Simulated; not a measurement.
System: ErSi$_{2}$Ni$_{2}$, a cell derived from the structure in space group 139 by a strain and random displacements, 5 atoms in the cell.

```
Er Ni Si
1.0
     3.98481    0.01747    0.00702
     0.01747    3.96227   -0.00629
    -1.99264   -1.99748    4.75593
Er Ni Si
1 2 2
Direct
  0.41547 0.65120 0.57876
  0.65363 0.39466 0.06398
  0.16048 0.92761 0.06523
  0.77024 0.04027 0.31816
  0.04380 0.29278 0.83246
```

These are results of r²SCAN, plane waves, PAW datasets (generated soft set 1) in a development build, not measurements.

Cutoff 500 eV; k-mesh 3×3×3 Γ-centred; Fermi–Dirac smearing of 0.15 eV; no spin polarisation; no spin–orbit coupling.

The self-consistency threshold on the density residual (dr2_threshold) took the values 1e-3, 1e-4, 1e-5, 1e-6, 1e-8, 1e-10 eV.

How loose may it be if the forces are to lie within 5 meV/Å (rms) of the tightest run?

Even the loosest value tried, 1e-3 eV, does; the program's other convergence tests apply too.

| threshold (eV) | SCF iterations | E − E(tightest) (meV/atom) | rms force change (meV/Å) |
| --- | --- | --- | --- |
| 1e-3 | 27 | 0.001 | 0.47 |
| 1e-4 | 27 | 0.001 | 0.46 |
| 1e-5 | 38 | 0.000 | 0.42 |
| 1e-6 | 32 | 0.000 | 0.10 |
| 1e-8 | 39 | 0.000 | 0.07 |
| 1e-10 | 52 | 0.000 | 0.00 |

The k-mesh is coarse, so these values belong to this mesh and can lie far from the converged ones. The open f shell is treated without spin here, so this is a model state and not the ground state. With an open f shell the self-consistent state may not be the lowest one.
